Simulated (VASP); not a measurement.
Runs of VASP 6.6.1 on TiNCl. Symmetry: Pmmn, No. 59, orthorhombic system. Conventional cell: a = 3.258 Å, b = 3.937 Å, c = 7.803 Å, α = 90.00°, β = 90.00°, γ = 90.00°. Ti (site symmetry mm2) has 4 N at 2.01 Å as nearest neighbours. Around Cl (site symmetry mm2) lie 2 Ti at 2.42 Å. N (site symmetry mm2) is surrounded by 4 Ti at 2.01 Å. 

```tsv
level	gap on the mesh (eV)	pressure (GPa)	largest force (eV/Å)
SCAN	0.92	0.3	0.51
TPSS	0.68	2.7	(b)
rSCAN	0.90	(a)	0.45
r2SCAN	0.92	0.9	0.45
```

Alike in all rows: task band structure; potentials or basis VASP PAW PBE potentials, release 64 (Ti_sv, Cl, N); no spin polarisation; cell as given; k mesh 8 × 7 × 4; cutoff (eV) 520; smearing fermi-dirac 0.05 eV.

Question: Fill in the values left out.

Answer: (a) 0.6; (b) 0.36.

Caveats: the PAW data sets were made with another functional, which shifts forces and pressure a little.

Runs at the PBE level aren't shown here.

Timing: 4 timed runs behind this (inputs of 6 atoms) took 9.7 to 13 min of wall time each, on one MPI rank of Intel Xeon 6975P-C (Granite Rapids). The hosts were shared with other jobs, which can slow a run.
